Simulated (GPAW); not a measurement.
Here is a GPAW 26.7.0 calculation.

File run.py:

```python
from ase.calculators.mixing import SumCalculator
from ase.filters import FrechetCellFilter
from ase.io import read, write
from ase.optimize import BFGS
from dftd3.ase import DFTD3
from gpaw import GPAW, PW

atoms = read('AlAs.xyz')

calc = GPAW(mode=PW(600),
            xc='RPBE',
            kpts={'size': (8, 8, 8), 'gamma': True},
            occupations={'name': 'fermi-dirac', 'width': 0.05},
            nbands=11,
            convergence={'density': 1e-05, 'forces': 0.0001},
            maxiter=150,
            txt='gpaw.txt')
atoms.calc = SumCalculator([calc, DFTD3(method='rpbe', damping='d3bj')])
opt = BFGS(FrechetCellFilter(atoms), trajectory='relax.traj', logfile='-')
done = opt.run(fmax=0.02, steps=100)
calc.write('gs.gpw')
write('result.traj', atoms)
print('Converged:', done)
print('Cell:', atoms.cell.cellpar().round(4))
print('Volume:', round(atoms.get_volume(), 4))
print(atoms.get_scaled_positions().round(5))
```

Contents of AlAs.xyz:

```xyz
2
Lattice="0.0000000000 2.8304000000 2.8304000000 2.8304000000 0.0000000000 2.8304000000 2.8304000000 2.8304000000 0.0000000000" Properties=species:S:1:pos:R:3 pbc="T T T"
As     4.2456000000      4.2456000000      4.2456000000
Al     0.0000000000      0.0000000000      0.0000000000
```

Potentials or basis: the program's PAW data sets (release 1.2.1) made for this functional, pw.

Launch:

```console
$ OMP_NUM_THREADS=1 python run.py
```

Q: What does it give for the relaxed volume?

A: 20.95 Å³/atom.

Q: Predict the relaxed cell.

A: a = 3.899 Å, b = 3.899 Å, c = 3.899 Å, α = 60.00°, β = 60.00°, γ = 60.00°.

Step by step:
```
step  energy change (eV)  largest force (eV/Å)  pressure (GPa)  volume (Å³)
   1              0.0000                0.0000           -5.71        45.35
   2             -0.0252                0.0000           -4.63        44.57
   3             -0.0657                0.0000            0.46        41.66
   4             -0.0660                0.0000           -0.03        41.90
```

Caveat: the real-space grid changes only in steps as the cell moves.

Timing: the RPBE+D3(BJ) cell relaxation behind this (2 atoms in its input) took 37 s (wall time) on one thread of Arm Neoverse V1. The host was shared with other jobs.
